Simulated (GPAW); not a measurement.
# HfN (Fm-3m) in GPAW: settings compared, part 2 of 2

GPAW 26.7.0. The steps go on from the part before.

## (3) Relaxation of cell and atoms, PBEsol+D3

run.py reads:

```python
from ase import Atoms
from ase.calculators.mixing import SumCalculator
from ase.filters import FrechetCellFilter
from ase.io import write
from ase.optimize import BFGS
from dftd3.ase import DFTD3
from gpaw import GPAW, PW, setup_paths

setup_paths.insert(0, '.')

atoms = Atoms(['Hf', 'N'],
              cell=[[0.0, 2.256, 2.256],
                    [2.256, 0.0, 2.256],
                    [2.256, 2.256, 0.0]],
              scaled_positions=[[0.0, 0.0, 0.0],
                                [0.5, 0.5, 0.5]],
              pbc=True)

calc = GPAW(mode=PW(800),
            xc='PBEsol',
            kpts={'size': (10, 10, 10), 'gamma': True},
            occupations={'name': 'fermi-dirac', 'width': 0.05},
            nbands=19,
            convergence={'density': 1e-05, 'forces': 0.0001},
            maxiter=150,
            txt='gpaw.txt')
atoms.calc = SumCalculator([calc, DFTD3(method='pbesol', damping='d3zero')])
opt = BFGS(FrechetCellFilter(atoms), trajectory='relax.traj', logfile='-')
done = opt.run(fmax=0.02, steps=60)
calc.write('gs.gpw')
write('result.traj', atoms)
print('Converged:', done)
print('Cell:', atoms.cell.cellpar().round(4))
print('Volume:', round(atoms.get_volume(), 4))
print(atoms.get_scaled_positions().round(5))
```

Potentials or basis: PAW data sets generated in the run's folder for this functional, pw.

Started as:

```sh
$ gpaw-setup -f PBEsol Hf N
$ OMP_NUM_THREADS=1 python run.py
```

gpaw.txt:

```text
__  _  _
 | _ |_)|_||  |
 |__||  | ||/\| - 26.7.0

Input parameters:
  mode=PW(ecut=800.0),
  convergence={'density': 1e-05, 'forces': 0.0001},
  kpts=MonkhorstPack(size=(10, 10, 10), gamma=True),
  maxiter=150,
  nbands=19,
  occupations=Occupations(name='fermi-dirac', width=0.05),
  xc=XC(name='PBEsol')

Diagonalizing LCAO Hamiltonian
Converting LCAO to pw mode

              N

       Hf

Atoms  # Å, Bohr magnetons
|   | symbol |        x |        y |        z |    initial magnetic moments |
|---|--------|----------|----------|----------|-----------------------------|
| 0 |     Hf | 0.000000 | 0.000000 | 0.000000 | ( 0.0000,  0.0000,  0.0000) |
| 1 |      N | 2.256000 | 2.256000 | 2.256000 | ( 0.0000,  0.0000,  0.0000) |

Unit cell  # Å
| periodic |        x |        y |        z |  lengths |    angles |
|----------|----------|----------|----------|----------|-----------|
|      yes | 0.000000 | 2.256000 | 2.256000 | 3.190466 | 60.000000 |
|      yes | 2.256000 | 0.000000 | 2.256000 | 3.190466 | 60.000000 |
|      yes | 2.256000 | 2.256000 | 0.000000 | 3.190466 | 60.000000 |

Number of symmetries: 48
Symmetry operations  # r_c * U_cc + t_c -> r_c
|    | kind |            matrix            |
|----|------|------------------------------|
|  0 |  σ   |  1, 0, 0,  1, 0,-1,  1,-1, 0 |
|  1 |  C2  |  1, 0, 0,  1,-1, 0,  1, 0,-1 |
|  2 |  E   |  1, 0, 0,  0, 1, 0,  0, 0, 1 |
|  3 |  σ   |  1, 0, 0,  0, 0, 1,  0, 1, 0 |
|  4 |  C4  |  1, 0,-1,  1, 0, 0,  1,-1, 0 |
|  5 |  S6  |  1, 0,-1,  1,-1, 0,  1, 0, 0 |
|  6 |  σ   |  1, 0,-1,  0, 1,-1,  0, 0,-1 |
|  7 |  C3  |  1, 0,-1,  0, 0,-1,  0, 1,-1 |
|  8 |  S6  |  1,-1, 0,  1, 0, 0,  1, 0,-1 |
|  9 |  C4  |  1,-1, 0,  1, 0,-1,  1, 0, 0 |
| 10 |  C3  |  1,-1, 0,  0,-1, 1,  0,-1, 0 |
| 11 |  σ   |  1,-1, 0,  0,-1, 0,  0,-1, 1 |
| 12 |  σ   |  0, 1, 0,  1, 0, 0,  0, 0, 1 |
| 13 |  C4  |  0, 1, 0,  0, 1,-1, -1, 1, 0 |
| 14 |  C3  |  0, 1, 0,  0, 0, 1,  1, 0, 0 |
| 15 |  S6  |  0, 1, 0, -1, 1, 0,  0, 1,-1 |
| 16 |  C2  |  0, 1,-1,  1, 0,-1,  0, 0,-1 |
| 17 |  σ   |  0, 1,-1,  0, 1, 0, -1, 1, 0 |
| 18 |  S4  |  0, 1,-1,  0, 0,-1,  1, 0,-1 |
| 19 |  C4  |  0, 1,-1, -1, 1, 0,  0, 1, 0 |
| 20 |  C3  |  0, 0, 1,  1, 0, 0,  0, 1, 0 |
| 21 |  σ   |  0, 0, 1,  0, 1, 0,  1, 0, 0 |
[... 214 lines left out ...]
No gap
No difference between direct/indirect transitions

Stress tensor  # eV/Ang^3
|         x |         y |         z |
|-----------|-----------|-----------|
|  0.010083 | -0.000000 | -0.000000 |
| -0.000000 |  0.010083 | -0.000000 |
| -0.000000 | -0.000000 |  0.010083 |

Forces  # eV/Ang
|        x |        y |       z |
|----------|----------|---------|
| -0.00000 |  0.00000 | 0.00000 |  # Hf   0
|  0.00000 | -0.00000 | 0.00000 |  # N    1

Interpolating wave functions to new cell

              N

       Hf

Atoms  # Å, Bohr magnetons
|   | symbol |         x |         y |        z |    initial magnetic moments |
|---|--------|-----------|-----------|----------|-----------------------------|
| 0 |     Hf | -0.000000 | -0.000000 | 0.000000 | ( 0.0000,  0.0000,  0.0000) |
| 1 |      N |  2.248812 |  2.248812 | 2.248812 | ( 0.0000,  0.0000,  0.0000) |

Unit cell  # Å
| periodic |        x |        y |        z |  lengths |    angles |
|----------|----------|----------|----------|----------|-----------|
|      yes | 0.000000 | 2.248812 | 2.248812 | 3.180301 | 60.000000 |
|      yes | 2.248812 | 0.000000 | 2.248812 | 3.180301 | 60.000000 |
|      yes | 2.248812 | 2.248812 | 0.000000 | 3.180301 | 60.000000 |

Number of symmetries: 48
Symmetry operations  # r_c * U_cc + t_c -> r_c
|    | kind |            matrix            |
|----|------|------------------------------|
|  0 |  σ   |  1, 0, 0,  1, 0,-1,  1,-1, 0 |
|  1 |  C2  |  1, 0, 0,  1,-1, 0,  1, 0,-1 |
|  2 |  E   |  1, 0, 0,  0, 1, 0,  0, 0, 1 |
|  3 |  σ   |  1, 0, 0,  0, 0, 1,  0, 1, 0 |
|  4 |  C4  |  1, 0,-1,  1, 0, 0,  1,-1, 0 |
|  5 |  S6  |  1, 0,-1,  1,-1, 0,  1, 0, 0 |
|  6 |  σ   |  1, 0,-1,  0, 1,-1,  0, 0,-1 |
|  7 |  C3  |  1, 0,-1,  0, 0,-1,  0, 1,-1 |
|  8 |  S6  |  1,-1, 0,  1, 0, 0,  1, 0,-1 |
|  9 |  C4  |  1,-1, 0,  1, 0,-1,  1, 0, 0 |
| 10 |  C3  |  1,-1, 0,  0,-1, 1,  0,-1, 0 |
| 11 |  σ   |  1,-1, 0,  0,-1, 0,  0,-1, 1 |
| 12 |  σ   |  0, 1, 0,  1, 0, 0,  0, 0, 1 |
| 13 |  C4  |  0, 1, 0,  0, 1,-1, -1, 1, 0 |
| 14 |  C3  |  0, 1, 0,  0, 0, 1,  1, 0, 0 |
| 15 |  S6  |  0, 1, 0, -1, 1, 0,  0, 1,-1 |
| 16 |  C2  |  0, 1,-1,  1, 0,-1,  0, 0,-1 |
| 17 |  σ   |  0, 1,-1,  0, 1, 0, -1, 1, 0 |
| 18 |  S4  |  0, 1,-1,  0, 0,-1,  1, 0,-1 |
| 19 |  C4  |  0, 1,-1, -1, 1, 0,  0, 1, 0 |
| 20 |  C3  |  0, 0, 1,  1, 0, 0,  0, 1, 0 |
| 21 |  σ   |  0, 0, 1,  0, 1, 0,  1, 0, 0 |
[... 212 lines left out ...]
No gap
No difference between direct/indirect transitions

Stress tensor  # eV/Ang^3
|         x |         y |         z |
|-----------|-----------|-----------|
| -0.007259 |  0.000000 |  0.000000 |
|  0.000000 | -0.007259 | -0.000000 |
|  0.000000 | -0.000000 | -0.007259 |

Forces  # eV/Ang
|       x |        y |        z |
|---------|----------|----------|
| 0.00000 |  0.00000 | -0.00000 |  # Hf   0
| 0.00000 | -0.00000 |  0.00000 |  # N    1

Interpolating wave functions to new cell

              N

       Hf

Atoms  # Å, Bohr magnetons
|   | symbol |         x |         y |         z |    initial magnetic moments |
|---|--------|-----------|-----------|-----------|-----------------------------|
| 0 |     Hf | -0.000000 | -0.000000 | -0.000000 | ( 0.0000,  0.0000,  0.0000) |
| 1 |      N |  2.239593 |  2.239593 |  2.239593 | ( 0.0000,  0.0000,  0.0000) |

Unit cell  # Å
| periodic |         x |         y |        z |  lengths |    angles |
|----------|-----------|-----------|----------|----------|-----------|
|      yes | -0.000000 |  2.239593 | 2.239593 | 3.167263 | 60.000000 |
|      yes |  2.239593 | -0.000000 | 2.239593 | 3.167263 | 60.000000 |
|      yes |  2.239593 |  2.239593 | 0.000000 | 3.167263 | 60.000000 |

Number of symmetries: 48
Symmetry operations  # r_c * U_cc + t_c -> r_c
|    | kind |            matrix            |
|----|------|------------------------------|
|  0 |  σ   |  1, 0, 0,  1, 0,-1,  1,-1, 0 |
|  1 |  C2  |  1, 0, 0,  1,-1, 0,  1, 0,-1 |
|  2 |  E   |  1, 0, 0,  0, 1, 0,  0, 0, 1 |
|  3 |  σ   |  1, 0, 0,  0, 0, 1,  0, 1, 0 |
|  4 |  C4  |  1, 0,-1,  1, 0, 0,  1,-1, 0 |
|  5 |  S6  |  1, 0,-1,  1,-1, 0,  1, 0, 0 |
|  6 |  σ   |  1, 0,-1,  0, 1,-1,  0, 0,-1 |
|  7 |  C3  |  1, 0,-1,  0, 0,-1,  0, 1,-1 |
|  8 |  S6  |  1,-1, 0,  1, 0, 0,  1, 0,-1 |
|  9 |  C4  |  1,-1, 0,  1, 0,-1,  1, 0, 0 |
| 10 |  C3  |  1,-1, 0,  0,-1, 1,  0,-1, 0 |
| 11 |  σ   |  1,-1, 0,  0,-1, 0,  0,-1, 1 |
| 12 |  σ   |  0, 1, 0,  1, 0, 0,  0, 0, 1 |
| 13 |  C4  |  0, 1, 0,  0, 1,-1, -1, 1, 0 |
| 14 |  C3  |  0, 1, 0,  0, 0, 1,  1, 0, 0 |
| 15 |  S6  |  0, 1, 0, -1, 1, 0,  0, 1,-1 |
| 16 |  C2  |  0, 1,-1,  1, 0,-1,  0, 0,-1 |
| 17 |  σ   |  0, 1,-1,  0, 1, 0, -1, 1, 0 |
| 18 |  S4  |  0, 1,-1,  0, 0,-1,  1, 0,-1 |
| 19 |  C4  |  0, 1,-1, -1, 1, 0,  0, 1, 0 |
| 20 |  C3  |  0, 0, 1,  1, 0, 0,  0, 1, 0 |
| 21 |  σ   |  0, 0, 1,  0, 1, 0,  1, 0, 0 |
[... 212 lines left out ...]
No gap
No difference between direct/indirect transitions

Stress tensor  # eV/Ang^3
|         x |         y |         z |
|-----------|-----------|-----------|
| -0.030706 | -0.000000 | -0.000000 |
| -0.000000 | -0.030706 | -0.000000 |
| -0.000000 | -0.000000 | -0.030706 |

Forces  # eV/Ang
|       x |        y |        z |
|---------|----------|----------|
| 0.00000 | -0.00000 | -0.00000 |  # Hf   0
| 0.00000 |  0.00000 |  0.00000 |  # N    1

# Writing to gs.gpw (mode='')
```

What came out:

```
Free energy                            : -21.0321 eV
Relaxed volume                         : 11.23 Å³/atom
Relaxed cell                           : a = 3.167 Å, b = 3.167 Å, c = 3.167 Å, α = 60.00°, β = 60.00°, γ = 60.00°
Space group after relaxing (to 0.05 Å) : Fm-3m (No. 225)
Energy gained by relaxing              : 3.9 meV/atom
Ionic steps                            : 3
Pressure after relaxing                : 0.1 GPa
Band gap on the k mesh                 : none (metal or under the smearing width)
Dispersion energy per atom             : -0.261 eV
```

The path:
| step | energy change (eV) | largest force (eV/Å) | pressure (GPa) | volume (Å³) |
| --- | --- | --- | --- | --- |
| 1 | 0.0000 | 0.0000 | -6.23 | 22.96 |
| 2 | -0.0059 | 0.0000 | -3.54 | 22.75 |
| 3 | -0.0079 | 0.0000 | 0.10 | 22.47 |

Final structure:
```
CELL_PARAMETERS angstrom
0.00000 2.23959 2.23959
2.23959 0.00000 2.23959
2.23959 2.23959 0.00000
ATOMIC_POSITIONS crystal
Hf 0.00000 0.00000 0.00000
N 0.50000 0.50000 0.50000
```

Levels at points of the mesh, in eV from the Fermi level:
```
           k point  band 7  band 8  band 9  band 10  band 11  band 12
(0.00, 0.00, 0.00)   -3.03   -3.03   -0.43    -0.43    -0.43     1.96
(0.50, 0.50, 0.00)   -4.00   -3.71   -3.71     4.17     5.68     5.68
(0.50, 0.50, 0.50)   -6.35   -6.35    3.37     3.79     3.79     4.53
```

Caveat: the real-space grid changes only in steps as the cell moves; pairwise dispersion overbinds metals, which lowers pressure and volume. Spin-orbit coupling is left out, which matters for the levels of Hf.

## (4) Relaxation of cell and atoms, PBEsol+D3(BJ)

run.py: that of step 3 with these lines changed.

```diff
@@ -26,3 +26,3 @@
             txt='gpaw.txt')
-atoms.calc = SumCalculator([calc, DFTD3(method='pbesol', damping='d3zero')])
+atoms.calc = SumCalculator([calc, DFTD3(method='pbesol', damping='d3bj')])
 opt = BFGS(FrechetCellFilter(atoms), trajectory='relax.traj', logfile='-')
```

Started as:

```sh
$ gpaw-setup -f PBEsol Hf N
$ OMP_NUM_THREADS=1 python run.py
```

It converged, with:

| Property | Result |
| --- | --- |
| Free energy | -21.3053 eV |
| Relaxed volume | 11.20 Å³/atom |
| Relaxed cell | a = 3.164 Å, b = 3.164 Å, c = 3.164 Å, α = 60.00°, β = 60.00°, γ = 60.00° |
| Space group after relaxing (to 0.05 Å) | Fm-3m (No. 225) |
| Energy gained by relaxing | 5.2 meV/atom |
| Ionic steps | 3 |
| Pressure after relaxing | 0.1 GPa |
| Band gap on the k mesh | none (metal or under the smearing width) |
| Dispersion energy per atom | -0.399 eV |

Step by step:
| step | energy change (eV) | largest force (eV/Å) | pressure (GPa) | volume (Å³) |
| --- | --- | --- | --- | --- |
| 1 | 0.0000 | 0.0000 | -7.08 | 22.96 |
| 2 | -0.0077 | 0.0000 | -4.03 | 22.72 |
| 3 | -0.0104 | 0.0000 | 0.12 | 22.40 |

Final structure:
```
Hf N
1.0
     0.00000    2.23735    2.23735
     2.23735    0.00000    2.23735
     2.23735    2.23735    0.00000
Hf N
1 1
Direct
  0.00000 0.00000 0.00000
  0.50000 0.50000 0.50000
```

Levels at points of the mesh, in eV from the Fermi level:
| k point | band 5 | band 6 | band 7 | band 8 | band 9 | band 10 | band 11 | band 12 | band 13 | band 14 |
| --- | --- | --- | --- | --- | --- | --- | --- | --- | --- | --- |
| (0.00, 0.00, 0.00) | -17.62 | -3.04 | -3.04 | -3.04 | -0.43 | -0.43 | -0.43 | 1.96 | 1.96 | 2.08 |
| (0.50, 0.50, 0.00) | -16.52 | -5.45 | -4.01 | -3.71 | -3.71 | 4.19 | 5.70 | 5.70 | 5.92 | 8.32 |
| (0.50, 0.50, 0.50) | -14.71 | -9.10 | -6.36 | -6.36 | 3.38 | 3.80 | 3.80 | 4.55 | 9.14 | 9.14 |

Caveat: the real-space grid changes only in steps as the cell moves; pairwise dispersion overbinds metals, which lowers pressure and volume.

## (5) The runs side by side

| level | gap on the mesh (eV) | pressure (GPa) | relaxed volume (Å³/atom) |
| --- | --- | --- | --- |
| PBEsol | none | 0.0 | 11.42 |
| PBEsol+D3 | none | 0.1 | 11.23 |
| PBEsol+D3(BJ) | none | 0.1 | 11.20 |

Alike in all rows: task relaxation of cell and atoms; potentials or basis PAW data sets generated in the run's folder for this functional, pw; no spin polarisation; cell relaxed; k mesh 10 × 10 × 10; cutoff (eV) 800; smearing fermi-dirac 0.05 eV.

Caveats: the real-space grid changes only in steps as the cell moves; pairwise dispersion overbinds metals, which lowers pressure and volume (some runs).

Total energies depend on the potentials used, so only differences within one code and one set of settings carry meaning.
